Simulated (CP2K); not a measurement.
Runs of CP2K 2026.2 on HfTe2. Symmetry: P-3m1, No. 164, trigonal system. The conventional cell has a = 3.992 Å, b = 3.992 Å, c = 7.032 Å, α = 90.00°, β = 90.00°, γ = 120.00°. Around Hf (site symmetry -3m) lie 6 Te at 2.89 Å. Around Te (site symmetry 3m) lie 3 Hf at 2.89 Å. The cell is a database's computed one.

```tsv
task	level	potentials or basis	cell	k mesh	smearing	EPS_DEFAULT	NGRIDS	EXTRAPOLATION	optimiser	most steps	gap on the mesh (eV)	pressure (GPa)	largest force (eV/Å)
relaxation of cell and atoms	PBEsol	POTENTIAL_UZH Hf GTH-PBE-q12, Te GTH-PBE-q6; TZVP-MOLOPT-PBE-GTH basis	relaxed	6 × 6 × 3	fermi-dirac 0.05 eV	1.0E-9	4	USE_PREV_P	CG	40	none	0.0	-
band structure	TB-mBJ	POTENTIAL_UZH Hf GTH-PBE-q12, Te GTH-PBE-q6; TZVP-MOLOPT-PBE-GTH basis	as given	8 × 8 × 4	fermi-dirac 0.0259 eV	1.0E-9	4	-	-	-	none	-	-
band structure	PBEsol	POTENTIAL_UZH Hf GTH-PBE-q12, Te GTH-PBE-q6; TZVP-MOLOPT-PBE-GTH basis	as given	8 × 8 × 4	fermi-dirac 0.0259 eV	1.0E-10	5	-	-	-	none	-1.0	0.18
band structure	LDA	GTH_POTENTIALS Hf GTH-PADE-q12, Te GTH-PADE-q6; TZVP-MOLOPT-PBE-GTH basis	as given	8 × 8 × 4	fermi-dirac 0.0259 eV	1.0E-10	5	-	-	-	none	-6.5	(a)
band structure	r2SCAN	POTENTIAL_UZH Hf GTH-SCAN-q12, Te GTH-SCAN-q6; TZVP-MOLOPT-SCAN-GTH basis	as given	8 × 8 × 4	fermi-dirac 0.1 eV	1.0E-9	5	-	-	-	none	-0.7	(b)
```

Alike in all rows: no spin polarisation.

**Question.** Fill in the values left out.

**Answer.** (a) 0.14; (b) 0.13.

Caveats: the basis of atomic orbitals isn't converged, which shifts pressures, moduli and gaps; spin-orbit coupling is left out, which moves the levels of the heavy elements (some runs); the potentials were made for another functional, which shifts forces and pressure (some runs); this functional lacks dispersion, which binds the layers, so the pressure and a relaxed spacing across them are unreliable (some runs); the printed path begins after the first move (some runs); this is a model potential without an energy functional, so only levels have meaning (some runs).

A k mesh can miss the band edges, and the runs leave out spin-orbit coupling on Hf, Te.

A gap of «none» marks a metal or a gap under the smearing width.

Runs at the PBE level aren't shown here.

Wall time of the runs with 3 atoms in the input: LDA band structure, 17 s; PBEsol band structure, 21 s; r2SCAN band structure, 37 s; TB-mBJ band structure, 2.5 min; PBEsol cell relaxation, 15 min. They ran on 2 threads of Arm Neoverse V1. Launch command of the longest: `OMP_NUM_THREADS=2 cp2k.psmp -i hfte2_vcrelax.inp -o hfte2_vcrelax.out`. Each time covers all that its run computed. The hosts were shared, so the times are rough.
